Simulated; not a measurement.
Run this with the Python package of the program (0.2.0) and show what comes out.

The script reads `camg5.cif`:
```cif
data_CaMg5
_cell_length_a 6.499755
_cell_length_b 6.499755
_cell_length_c 6.499755
_cell_angle_alpha 51.61544
_cell_angle_beta 51.61544
_cell_angle_gamma 51.61544
_symmetry_space_group_name_H-M 'P 1'
_symmetry_Int_Tables_number 1
loop_
_symmetry_equiv_pos_as_xyz
'x, y, z'
loop_
_atom_site_label
_atom_site_type_symbol
_atom_site_fract_x
_atom_site_fract_y
_atom_site_fract_z
Ca1 Ca    0.500000    0.500000    0.500000
Mg2 Mg    0.328824    0.000000    0.671176
Mg3 Mg    0.165883    0.165883    0.165883
Mg4 Mg    0.671176    0.328824    0.000000
Mg5 Mg    0.000000    0.671176    0.328824
Mg6 Mg    0.834117    0.834117    0.834117
```

`ecut_camg5.py`
```python
import dft as az
from ase.io import read
from tabulate import tabulate

atoms = read("camg5.cif")
structure = az.Crystal.from_ase(atoms)

job = (
    structure.calculation()
    .functional("r2scan")
    .kpoints(5, center="gamma")
    .occupations("fermi_dirac", width=0.1)
)

rows = []
for value in [250, 325, 400, 475, 550]:
    summary = job.basis(value).run().report
    rows.append((value, summary["free_energy_ev"] / len(summary["lattice"]["sites"]), summary["n_iterations"], summary["n_pw"]))

print(tabulate(rows, headers=["cutoff (eV)", "F/atom (eV)", "iterations", "plane waves"], floatfmt=".4f", tablefmt="grid"))

for row in rows[:-1]:
    shift = 1000 * (row[1] - rows[-1][1])
    print(f"{row[0]}: {shift:+.2f} meV/atom" + ("  (within 5 meV)" if abs(shift) < 5 else ""))
```

```console
$ python ecut_camg5.py
DeckWarning: basis.ecutwfc = 250 eV is below the records' recommended 500 eV, and the density's cutoff is lower with it unless basis.ecutrho_ratio is high enough to keep the records' density cutoff: compare with a run at a higher cutoff
DeckWarning: basis.ecutwfc = 325 eV is below the records' recommended 500 eV, and the density's cutoff is lower with it unless basis.ecutrho_ratio is high enough to keep the records' density cutoff: compare with a run at a higher cutoff
DeckWarning: basis.ecutwfc = 400 eV is below the records' recommended 500 eV, and the density's cutoff is lower with it unless basis.ecutrho_ratio is high enough to keep the records' density cutoff: compare with a run at a higher cutoff
DeckWarning: basis.ecutwfc = 475 eV is below the records' recommended 500 eV, and the density's cutoff is lower with it unless basis.ecutrho_ratio is high enough to keep the records' density cutoff: compare with a run at a higher cutoff
+---------------+---------------+--------------+---------------+
|   cutoff (eV) |   F/atom (eV) |   iterations |   plane waves |
+===============+===============+==============+===============+
|           250 |    -1908.7216 |            7 |          1413 |
+---------------+---------------+--------------+---------------+
|           325 |    -1908.9255 |            7 |          2093 |
+---------------+---------------+--------------+---------------+
|           400 |    -1908.9328 |            7 |          2845 |
+---------------+---------------+--------------+---------------+
|           475 |    -1908.9337 |            7 |          3661 |
+---------------+---------------+--------------+---------------+
|           550 |    -1908.9345 |            7 |          4581 |
+---------------+---------------+--------------+---------------+
250: +212.94 meV/atom
325: +9.00 meV/atom
400: +1.76 meV/atom  (within 5 meV)
475: +0.86 meV/atom  (within 5 meV)
```
(Warnings from the package without file and line.)

From 400 eV on it stays within 5 meV an atom of the value at 550 eV; the first row (250 eV) is off by 212.9 meV and the last but one by 0.86 meV. The energy falls steadily, as expected when plane waves are added. The last run costs about 1.9 times the first.

The mesh is modest for a metal, so energies can be off by several to tens of meV an atom and pressures by half a GPa or more; differences at equal mesh fare better. This cell is a computed structure, which may not be the phase found in nature. Shifts are counted from the last row, which is itself no proven limit. Timing: 62 s on 1 thread of Arm Neoverse V2, on a shared host, peak memory 0.87 GiB.
